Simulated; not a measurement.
# TiH₆O₂F₆: O-17 NMR of the central transition

Cell: a computed structure from the Materials Project (it need not be an observed phase), atoms as given.

```xyz
15
Lattice="5.6274 0.0000 0.0000 -2.8137 4.8735 0.0000 0.0000 0.0000 5.5440" Properties=species:S:1:pos:R:3 pbc="T T T"
Ti    0.0000    0.0000    0.0000
H    -0.4813    2.3956    1.5382
H     0.9797    3.2589    1.5382
H     2.3153    0.7810    4.0058
H    -0.4984    4.0925    1.5382
H     2.3325    2.4779    4.0058
H     3.7934    1.6146    4.0058
O     0.0000    3.2490    1.8105
O     2.8137    1.6245    3.7335
F     1.4477    0.4210    1.1571
F     4.5389    1.0433    1.1571
F    -0.3592    1.4643    4.3869
F     2.4545    3.4092    1.1571
F    -1.3660    4.4525    4.3869
F     1.7252    3.8302    4.3869
```

Sites (sets of like atoms) are named by element and the number of their first atom in this list.

The numbers come from a DFT calculation (r2SCAN, plane waves and PAW, scalar-relativistic, 500 eV cutoff, Γ-centred 5×5×5 k-points, Fermi–Dirac smearing 0.02 eV).

O-17 has I = 5/2 and Q = -25.58 mb (Pyykkö 2018); at 16.4 T its Larmor frequency is ν₀ = 94.7 MHz. Only the quadrupole interaction is simulated: positions count from each site's isotropic chemical shift, and J coupling is left out, as are shift anisotropy and dipolar coupling, which fast spinning averages.

Question: Simulate the second-order pattern (fast magic-angle spinning, Gaussian broadening 0.7 kHz) of site O (3 H at 1.02 Å).

Answer: The calculation gives C_Q = 9.56 MHz and η = 0.00, so ν_Q = 1.43 MHz and the centre of gravity lies at -61.2 ppm (-5.80 kHz).

(offset (kHz), height): (-15.07, 0), (-14.62, 2), (-14.18, 5), (-13.74, 6), (-13.29, 6), (-12.85, 6), (-12.41, 6), (-11.96, 6), (-11.52, 6), (-11.07, 7), (-10.63, 7), (-10.19, 7), (-9.74, 11), (-9.30, 42), (-8.86, 81), (-8.41, 67), (-7.97, 52), (-7.52, 46), (-7.08, 42), (-6.64, 41), (-6.19, 40), (-5.75, 40), (-5.31, 41), (-4.86, 42), (-4.42, 44), (-3.97, 47), (-3.53, 53), (-3.09, 63), (-2.64, 88), (-2.20, 100), (-1.76, 38), (-1.31, 3)

An axis of threefold or higher order runs through O, so V_zz lies along it and η is zero.

The largest force is 0.5 eV/Å, so the atoms aren't at the calculated equilibrium and relaxing them would move these values.

The run took 36 s of wall time (36 s of CPU time) and 0.88 GiB at its peak, on 1 thread of Intel Xeon Platinum 8488C (Sapphire Rapids) (x86_64; 90 cores open to the job, memory cap 2.5 GiB, no GPU), a shared host with a load of 0.6 a core.
